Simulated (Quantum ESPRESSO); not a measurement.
# KNbO3 (Pm-3m) in Quantum ESPRESSO: a series of runs

The runs below take KNbO3 through dielectric tensor, phonons, with PBE, AM05, WC.

All numbers are computed with Quantum ESPRESSO 7.5; they aren't measurements. Logs are shortened: lines on timing, memory, paths and dates and some standing lists are left out, and cuts for length are marked.

**1. The structure**

It takes space group Pm-3m (No. 221, cubic). The conventional cell has a = 4.029 Å, b = 4.029 Å, c = 4.029 Å, α = 90.00°, β = 90.00°, γ = 90.00°. Nb (site symmetry m-3m) is surrounded by 6 O at 2.01 Å. K (site symmetry m-3m) has 12 O at 2.85 Å as nearest neighbours. O (site symmetry 4/mmm) has 2 Nb at 2.01 Å as nearest neighbours.

Measurements of this composition are mostly on another form, of space group No. 38.

**2. Dielectric tensor, PBE, spin-orbit coupling, no magnetisation**

The input, pw.in:

```
&CONTROL
  calculation = 'scf'
  prefix = 'pwscf'
  outdir = './tmp'
  pseudo_dir = './pseudo'
  tprnfor = .true.
  tstress = .true.
  disk_io = 'low'
/
&SYSTEM
  ibrav = 0
  nat = 5
  ntyp = 3
  ecutwfc = 84
  nbnd = 56
  occupations = 'smearing'
  smearing = 'fd'
  degauss = 0.00367493
  noncolin = .true.
  lspinorb = .true.
/
&ELECTRONS
  conv_thr = 1d-09
  electron_maxstep = 120
  mixing_beta = 0.5
/
ATOMIC_SPECIES
Nb    92.9064 Nb.upf
K     39.0983 K.upf
O     15.9990 O.upf
CELL_PARAMETERS angstrom
   4.0291827800    0.0000000000    0.0000000000
   0.0000000000    4.0291827800    0.0000000000
   0.0000000000    0.0000000000    4.0291827800
ATOMIC_POSITIONS crystal
Nb     0.5000000000    0.5000000000    0.5000000000
K      0.0000000000    0.0000000000    0.0000000000
O      0.5000000000    0.5000000000    0.0000000000
O      0.5000000000    0.0000000000    0.5000000000
O      0.0000000000    0.5000000000    0.5000000000
K_POINTS automatic
6 6 6 1 1 1
```

The input, scf2.in:

```
&CONTROL
  calculation = 'scf'
  prefix = 'pwscf'
  outdir = './tmp'
  pseudo_dir = './pseudo'
  tprnfor = .true.
  tstress = .true.
  disk_io = 'low'
/
&SYSTEM
  ibrav = 0
  nat = 5
  ntyp = 3
  ecutwfc = 84
  nbnd = 56
  occupations = 'fixed'
  noncolin = .true.
  lspinorb = .true.
/
&ELECTRONS
  conv_thr = 1d-13
  electron_maxstep = 120
  mixing_beta = 0.5
  startingpot = 'file'
  startingwfc = 'file'
/
ATOMIC_SPECIES
Nb    92.9064 Nb.upf
K     39.0983 K.upf
O     15.9990 O.upf
CELL_PARAMETERS angstrom
   4.0291827800    0.0000000000    0.0000000000
   0.0000000000    4.0291827800    0.0000000000
   0.0000000000    0.0000000000    4.0291827800
ATOMIC_POSITIONS crystal
Nb     0.5000000000    0.5000000000    0.5000000000
K      0.0000000000    0.0000000000    0.0000000000
O      0.5000000000    0.5000000000    0.0000000000
O      0.5000000000    0.0000000000    0.5000000000
O      0.0000000000    0.5000000000    0.5000000000
K_POINTS automatic
6 6 6 1 1 1
```

The input, ph.in:

```
dielectric of KNbO3
&INPUTPH
  prefix = 'pwscf'
  outdir = './tmp'
  tr2_ph = 1d-16
  fildyn = 'dyn'
  niter_ph = 60
  alpha_mix(1) = 0.7
  epsil = .true.
  trans = .false.
  zeu = .true.
/
0.0000000000 0.0000000000 0.0000000000
```

Potentials or basis: PseudoDojo 0.4 FR PBE standard.

Run with:

```console
> OMP_NUM_THREADS=1 pw.x -in pw.in > pw.out
> OMP_NUM_THREADS=1 pw.x -in scf2.in > scf2.out
> OMP_NUM_THREADS=1 ph.x -in ph.in > ph.out
```

pw.out:

```text
This program is part of the open-source Quantum ESPRESSO suite
     for quantum simulation of materials; please cite
[... 9 lines left out ...]
     --------------------
     sticks:   dense  smooth     PW     G-vecs:    dense   smooth      PW
     Sum        1565    1565    437                45961    45961    6931

     Using Slab Decomposition

     bravais-lattice index     =            0
     lattice parameter (alat)  =       7.6141  a.u.
     unit-cell volume          =     441.4154 (a.u.)^3
     number of atoms/cell      =            5
     number of atomic types    =            3
     number of electrons       =        40.00
     number of Kohn-Sham states=           56
     kinetic-energy cutoff     =      84.0000  Ry
     charge density cutoff     =     336.0000  Ry
     scf convergence threshold =      1.0E-09
     mixing beta               =       0.5000
     number of iterations used =            8  plain     mixing
     Exchange-correlation= PBE
                           (   1   4   3   4   0   0   0)
     Non magnetic calculation with spin-orbit

     celldm(1)=   7.614052  celldm(2)=   0.000000  celldm(3)=   0.000000
     celldm(4)=   0.000000  celldm(5)=   0.000000  celldm(6)=   0.000000

     crystal axes: (cart. coord. in units of alat)
               a(1) = (   1.000000   0.000000   0.000000 )
               a(2) = (   0.000000   1.000000   0.000000 )
               a(3) = (   0.000000   0.000000   1.000000 )

     reciprocal axes: (cart. coord. in units 2 pi/alat)
               b(1) = (  1.000000  0.000000  0.000000 )
               b(2) = (  0.000000  1.000000  0.000000 )
               b(3) = (  0.000000  0.000000  1.000000 )

     PseudoPot. # 1 for Nb read from file:
     Nb.upf
     Pseudo is Norm-conserving + core correction, Zval = 13.0
     Generated using ONCVPSP code by D. R. Hamann
     Using radial grid of 1680 points, 10 beta functions with:
                l(1) =   0
                l(2) =   0
                l(3) =   1
                l(4) =   1
                l(5) =   1
                l(6) =   1
                l(7) =   2
                l(8) =   2
                l(9) =   2
               l(10) =   2

     PseudoPot. # 2 for K  read from file:
     K.upf
     Pseudo is Norm-conserving + core correction, Zval =  9.0
     Generated using ONCVPSP code by D. R. Hamann
     Using radial grid of 2222 points, 10 beta functions with:
                l(1) =   0
                l(2) =   0
                l(3) =   1
                l(4) =   1
                l(5) =   1
                l(6) =   1
                l(7) =   2
                l(8) =   2
                l(9) =   2
               l(10) =   2

     PseudoPot. # 3 for O  read from file:
     O.upf
     Pseudo is Norm-conserving + core correction, Zval =  6.0
     Generated using ONCVPSP code by D. R. Hamann
     Using radial grid of  936 points,  8 beta functions with:
                l(1) =   0
                l(2) =   0
                l(3) =   1
                l(4) =   1
                l(5) =   1
                l(6) =   1
                l(7) =   2
                l(8) =   2

     atomic species   valence    mass     pseudopotential
     Nb               13.00    92.90640     Nb( 1.00)
     K                 9.00    39.09830     K ( 1.00)
     O                 6.00    15.99900     O ( 1.00)

     48 Sym. Ops., with inversion, found

   Cartesian axes

     site n.     atom                  positions (alat units)
         1        Nb     tau(   1) = (   0.5000000   0.5000000   0.5000000  )
         2        K      tau(   2) = (   0.0000000   0.0000000   0.0000000  )
         3        O      tau(   3) = (   0.5000000   0.5000000   0.0000000  )
         4        O      tau(   4) = (   0.5000000   0.0000000   0.5000000  )
         5        O      tau(   5) = (   0.0000000   0.5000000   0.5000000  )

     number of k points=    10  Fermi-Dirac smearing, width (Ry)=  0.0037
                       cart. coord. in units 2pi/alat
        k(    1) = (   0.0833333   0.0833333   0.0833333), wk =   0.0370370
        k(    2) = (   0.0833333   0.0833333   0.2500000), wk =   0.1111111
        k(    3) = (   0.0833333   0.0833333   0.4166667), wk =   0.1111111
        k(    4) = (   0.0833333   0.2500000   0.2500000), wk =   0.1111111
        k(    5) = (   0.0833333   0.2500000   0.4166667), wk =   0.2222222
        k(    6) = (   0.0833333   0.4166667   0.4166667), wk =   0.1111111
        k(    7) = (   0.2500000   0.2500000   0.2500000), wk =   0.0370370
        k(    8) = (   0.2500000   0.2500000   0.4166667), wk =   0.1111111
        k(    9) = (   0.2500000   0.4166667   0.4166667), wk =   0.1111111
        k(   10) = (   0.4166667   0.4166667   0.4166667), wk =   0.0370370

     Dense  grid:    45961 G-vectors     FFT dimensions: (  45,  45,  45)

     Initial potential from superposition of free atoms

     starting charge      39.9784, renormalised to      40.0000
     Starting wfcs are   54 randomized atomic wfcs +    2 random wfcs

     Self-consistent Calculation

     iteration #  1     ecut=    84.00 Ry     beta= 0.50
     Davidson diagonalization with overlap
     ethr =  1.00E-02,  avg # of iterations =  6.6

     total energy              =    -283.42668730 Ry
     estimated scf accuracy    <       2.45540363 Ry

     iteration #  2     ecut=    84.00 Ry     beta= 0.50
     Davidson diagonalization with overlap
     ethr =  6.14E-03,  avg # of iterations =  2.0

     total energy              =    -283.64215548 Ry
     estimated scf accuracy    <       3.07787162 Ry

     iteration #  3     ecut=    84.00 Ry     beta= 0.50
     Davidson diagonalization with overlap
     ethr =  6.14E-03,  avg # of iterations =  1.8

     total energy              =    -284.35507353 Ry
     estimated scf accuracy    <       0.19480082 Ry

     iteration #  4     ecut=    84.00 Ry     beta= 0.50
     Davidson diagonalization with overlap
     ethr =  4.87E-04,  avg # of iterations =  4.5

     total energy              =    -284.32588090 Ry
     estimated scf accuracy    <       0.07700229 Ry

     iteration #  5     ecut=    84.00 Ry     beta= 0.50
     Davidson diagonalization with overlap
     ethr =  1.93E-04,  avg # of iterations =  2.9

     total energy              =    -284.34609269 Ry
     estimated scf accuracy    <       0.00907785 Ry

     iteration #  6     ecut=    84.00 Ry     beta= 0.50
     Davidson diagonalization with overlap
     ethr =  2.27E-05,  avg # of iterations =  5.3

     total energy              =    -284.34463135 Ry
     estimated scf accuracy    <       0.00356984 Ry

     iteration #  7     ecut=    84.00 Ry     beta= 0.50
     Davidson diagonalization with overlap
     ethr =  8.92E-06,  avg # of iterations =  4.0

     total energy              =    -284.34554153 Ry
     estimated scf accuracy    <       0.00024419 Ry

     iteration #  8     ecut=    84.00 Ry     beta= 0.50
     Davidson diagonalization with overlap
     c_bands:  1 eigenvalues not converged
     ethr =  6.10E-07,  avg # of iterations =  6.7

     total energy              =    -284.34555845 Ry
     estimated scf accuracy    <       0.00002015 Ry

     iteration #  9     ecut=    84.00 Ry     beta= 0.50
     Davidson diagonalization with overlap
     ethr =  5.04E-08,  avg # of iterations =  3.7

     total energy              =    -284.34556490 Ry
     estimated scf accuracy    <       0.00000197 Ry

     iteration # 10     ecut=    84.00 Ry     beta= 0.50
     Davidson diagonalization with overlap
     ethr =  4.93E-09,  avg # of iterations =  2.7

     total energy              =    -284.34556523 Ry
     estimated scf accuracy    <       0.00000007 Ry

     iteration # 11     ecut=    84.00 Ry     beta= 0.50
     Davidson diagonalization with overlap
     ethr =  1.65E-10,  avg # of iterations =  4.0

     total energy              =    -284.34556524 Ry
     estimated scf accuracy    <       0.00000003 Ry

     iteration # 12     ecut=    84.00 Ry     beta= 0.50
     Davidson diagonalization with overlap
     ethr =  7.14E-11,  avg # of iterations =  1.2

     total energy              =    -284.34556525 Ry
     estimated scf accuracy    <          4.0E-09 Ry

     iteration # 13     ecut=    84.00 Ry     beta= 0.50
     Davidson diagonalization with overlap
     ethr =  1.01E-11,  avg # of iterations =  2.6

     total energy              =    -284.34556525 Ry
     estimated scf accuracy    <          1.1E-09 Ry

     iteration # 14     ecut=    84.00 Ry     beta= 0.50
     Davidson diagonalization with overlap
     ethr =  2.66E-12,  avg # of iterations =  2.0

     End of self-consistent calculation

          k = 0.0833 0.0833 0.0833 (  5704 PWs)   bands (ev):

   -46.7272 -46.7272 -24.2429 -24.2429 -22.1457 -22.1457 -22.1452 -22.1452
   -19.1021 -19.1021  -8.7639  -8.7639  -8.3437  -8.3437  -8.3376  -8.3376
    -2.8083  -2.8083  -2.5578  -2.5578  -2.5334  -2.5334   5.6760   5.6760
     5.8553   5.8553   5.9001   5.9001   6.8127   6.8127   6.8224   6.8224
     7.1429   7.1429   7.2620   7.2620   7.3566   7.3566   7.3836   7.3836
    10.0917  10.0917  10.1508  10.1508  10.2408  10.2408  13.8732  13.8732
    13.8806  13.8806  15.2774  15.2774  16.5800  16.5800  16.5804  16.5804

          k = 0.0833 0.0833 0.2500 (  5720 PWs)   bands (ev):

   -46.7263 -46.7263 -24.2558 -24.2558 -22.1858 -22.1858 -22.1433 -22.1433
   -19.0922 -19.0922  -8.7022  -8.7022  -8.3306  -8.3306  -8.0219  -8.0219
    -2.7894  -2.7894  -2.5487  -2.5487  -2.4974  -2.4974   4.6104   4.6104
     5.6058   5.6058   5.7633   5.7633   6.1736   6.1736   6.2376   6.2376
     6.8466   6.8466   7.1076   7.1076   7.2000   7.2000   7.2928   7.2928
    10.1944  10.1944  11.1694  11.1694  11.2475  11.2475  13.8827  13.8827
    15.2641  15.2641  16.2488  16.2488  17.1229  17.1229  17.2400  17.2400

          k = 0.0833 0.0833 0.4167 (  5732 PWs)   bands (ev):

   -46.7254 -46.7254 -24.2691 -24.2691 -22.2246 -22.2246 -22.1412 -22.1412
   -19.0825 -19.0825  -8.7128  -8.7128  -8.3204  -8.3204  -7.5813  -7.5813
    -2.7688  -2.7688  -2.5290  -2.5290  -2.4732  -2.4732   3.3756   3.3756
     5.3323   5.3323   5.5583   5.5583   5.8863   5.8863   5.9995   5.9995
     6.6608   6.6608   7.0130   7.0130   7.0454   7.0454   7.2408   7.2408
    10.2389  10.2389  12.1360  12.1360  12.2167  12.2167  13.8856  13.8856
    16.1590  16.1590  17.2574  17.2574  17.7194  17.7194  18.4365  18.4366
[... 51 lines left out ...]
          k = 0.2500 0.4167 0.4167 (  5750 PWs)   bands (ev):

   -46.7228 -46.7228 -24.3050 -24.3050 -22.2586 -22.2586 -22.2175 -22.2175
   -19.0676 -19.0676  -8.0587  -8.0587  -7.6343  -7.6343  -7.5438  -7.5438
    -2.9000  -2.9000  -2.6724  -2.6724  -2.6063  -2.6063   3.1703   3.1703
     3.5683   3.5683   4.2458   4.2458   4.7565   4.7565   4.8672   4.8672
     4.9628   4.9628   7.6484   7.6484   7.6835   7.6835   8.1102   8.1102
    12.5947  12.5947  12.6716  12.6716  13.1773  13.1773  16.7403  16.7403
    17.8342  17.8342  17.9715  17.9715  18.0773  18.0773  18.5708  18.5708

          k = 0.4167 0.4167 0.4167 (  5748 PWs)   bands (ev):

   -46.7219 -46.7219 -24.3169 -24.3169 -22.2563 -22.2563 -22.2561 -22.2561
   -19.0620 -19.0620  -7.6660  -7.6660  -7.5332  -7.5332  -7.5036  -7.5036
    -2.9892  -2.9892  -2.7566  -2.7566  -2.7223  -2.7223   3.1717   3.1717
     3.1807   3.1807   3.9583   3.9583   4.4237   4.4237   4.5177   4.5177
     4.5210   4.5210   8.0760   8.0760   8.0910   8.0910   8.1486   8.1486
    13.1504  13.1504  13.1811  13.1811  13.2963  13.2963  17.3417  17.3417
    17.3825  17.3825  17.3928  17.3928  18.5366  18.5366  18.5420  18.5420

     the Fermi energy is     9.1380 ev

!    total energy              =    -284.34556525 Ry
     estimated scf accuracy    <          1.1E-11 Ry
     smearing contrib. (-TS)   =      -0.00000000 Ry
     internal energy E=F+TS    =    -284.34556525 Ry

     The total energy is F=E-TS. E is the sum of the following terms:
     one-electron contribution =     -72.96470856 Ry
     hartree contribution      =      57.90828687 Ry
     xc contribution           =     -64.02872919 Ry
     ewald contribution        =    -205.26041437 Ry

     convergence has been achieved in  14 iterations

     Forces acting on atoms (cartesian axes, Ry/au):

     atom    1 type  1   force =     0.00000000    0.00000000    0.00000000
     atom    2 type  2   force =     0.00000000    0.00000000    0.00000000
     atom    3 type  3   force =     0.00000000    0.00000000    0.00000000
     atom    4 type  3   force =     0.00000000    0.00000000    0.00000000
     atom    5 type  3   force =     0.00000000    0.00000000    0.00000000

     Total force =     0.000000     Total SCF correction =     0.000000

     Computing stress (Cartesian axis) and pressure

          total   stress  (Ry/bohr**3)                   (kbar)     P=       -5.59
  -0.00003800   0.00000000   0.00000000           -5.59        0.00        0.00
   0.00000000  -0.00003800   0.00000000            0.00       -5.59        0.00
   0.00000000   0.00000000  -0.00003800            0.00        0.00       -5.59

=------------------------------------------------------------------------------=
   JOB DONE.
=------------------------------------------------------------------------------=
```

It took 18 min on 1 thread of Intel Xeon Platinum 8488C (Sapphire Rapids), shared host; peak memory 0.28 GiB.

Results:

```yaml
Free_energy: -3868.7185 eV
Pressure: -0.6 GPa
Electronic_dielectric_tensor_diagonal: 6.38
Born_charges_mean_of_the_diagonal: Nb +9.60; K +1.14; O -3.57 e
```

Electronic dielectric tensor:
```
6.38 0.00 0.00
0.00 6.38 0.00
0.00 0.00 6.38
```

Born effective charge tensors (e):
atom 1, Nb
```
9.60 0.00 0.00
0.00 9.60 0.00
0.00 0.00 9.60
```
atom 2, K
```
1.14 0.00 0.00
0.00 1.14 0.00
0.00 0.00 1.14
```
atom 3, O
```
-1.71  0.00  0.00
 0.00 -1.71  0.00
 0.00  0.00 -7.29
```
atom 4, O
```
-1.71  0.00  0.00
 0.00 -7.29  0.00
 0.00  0.00 -1.71
```
atom 5, O
```
-7.29  0.00  0.00
 0.00 -1.71  0.00
 0.00  0.00 -1.71
```

(Part 1 of 2 ends here.)
